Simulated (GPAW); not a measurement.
Runs of GPAW 26.7.0 on SiC (Moissanite 3C). The structure is cubic, space group F-43m (No. 216). Conventional cell: a = 4.358 Å, b = 4.358 Å, c = 4.358 Å, α = 90.00°, β = 90.00°, γ = 90.00°. Si (site symmetry -43m) has 4 C at 1.89 Å as nearest neighbours. C (site symmetry -43m) is surrounded by 4 Si at 1.89 Å. 

| task | level | potentials or basis | cell | k mesh | cutoff (eV) | smearing | optimizer | fmax | max steps | convergence | eigensolver | grid spacing | mesh quality | gap on the mesh (eV) | pressure (GPa) | V0 of scaled cells (Å³/atom) | B0 (GPa) |
| --- | --- | --- | --- | --- | --- | --- | --- | --- | --- | --- | --- | --- | --- | --- | --- | --- | --- |
| equation of state | C09-vdW | GPAW PAW data sets (gpaw-data 1.2.1), pw | as given | 10 × 10 × 10 | 800 | fermi-dirac 0.05 eV | - | - | - | - | - | - | not flagged | - | - | 10.48 | 217 |
| electron localisation function | r2SCAN | GPAW PAW data sets (gpaw-data 1.2.1), pw | as given | 5 × 5 × 5 | 680 | fermi-dirac 0.01 eV | - | - | - | - | - | - | coarse | 2.22 | 1.1 | - | - |
| relaxation of cell and atoms | PBEsol+D3(BJ) | PAW data sets generated in the run's folder for this functional, pw | relaxed | 10 × 10 × 10 | 800 | fermi-dirac 0.05 eV | BFGS | 0.02 eV/Å | 60 | density=1e-05 forces=0.0001 | - | - | not flagged | 1.23 | 0.0 | - | - |
| equation of state | PBE | PAW data sets generated in the run's folder for this functional, pw | as given | 10 × 10 × 10 | 800 | fermi-dirac 0.05 eV | - | - | - | - | - | - | not flagged | - | - | 10.57 | 212 |
| single point | PBEsol | PAW data sets generated in the run's folder for this functional, pw | as given | 10 × 10 × 10 | 800 | fermi-dirac 0.05 eV | - | - | - | - | - | - | not flagged | 1.24 | 1.0 | - | - |
| equation of state | BLYP+D4 | PAW data sets generated in the run's folder for this functional, pw | as given | 10 × 10 × 10 | 800 | fermi-dirac 0.05 eV | - | - | - | - | davidson | - | not flagged | - | - | 10.36 | (a) |
| band structure | PBE | GPAW PAW data sets (gpaw-data 1.2.1), fd | as given | 10 × 10 × 10 | - | fermi-dirac 0.05 eV | - | - | - | - | - | 0.16 Å | not flagged | 1.35 | - | - | - |
| band structure | GLLB-SC | the program's PAW data sets (release 1.2.1) made for this functional, pw | as given | 10 × 10 × 10 | 800 | fermi-dirac 0.05 eV | - | - | - | - | - | - | not flagged | (b) | - | - | - |

Alike in all rows: no spin polarisation.

Task: Fill in the values left out.

Result: (a) 213; (b) 2.53.

Caveats: some runs use coarse meshes; the PAW data sets were made with another functional, which shifts forces and pressure a little (some runs); the cutoff is short for stress and forces, so pressures can be off by a GPa or more (some runs); an odd mesh through Γ misses points on the zone boundary, where band edges often lie (some runs); the real-space grid changes only in steps as the cell moves (some runs); the real-space grid adds noise to forces (some runs); the GLLB-SC gap is the Kohn-Sham gap of the path plus the derivative discontinuity (some runs); a model potential gives levels but no total energy (some runs).

Not every run made on this cell is shown here.

Timing: 8 timed runs behind this (inputs of 2 atoms) needed 5.7 s to 2.1 min of wall time each (median 42 s), on one thread of various Arm Neoverse and Intel Xeon processors. Of these: PBEsol single point, 12 s; GLLB-SC band structure, 27 s; PBEsol+D3(BJ) cell relaxation, 36 s; BLYP+D4 equation of state, 61 s; C09-vdW equation of state, 77 s; PBE equation of state, 2.1 min. The times give a sense of scale, and aren't a controlled comparison. The hosts were shared with other jobs.
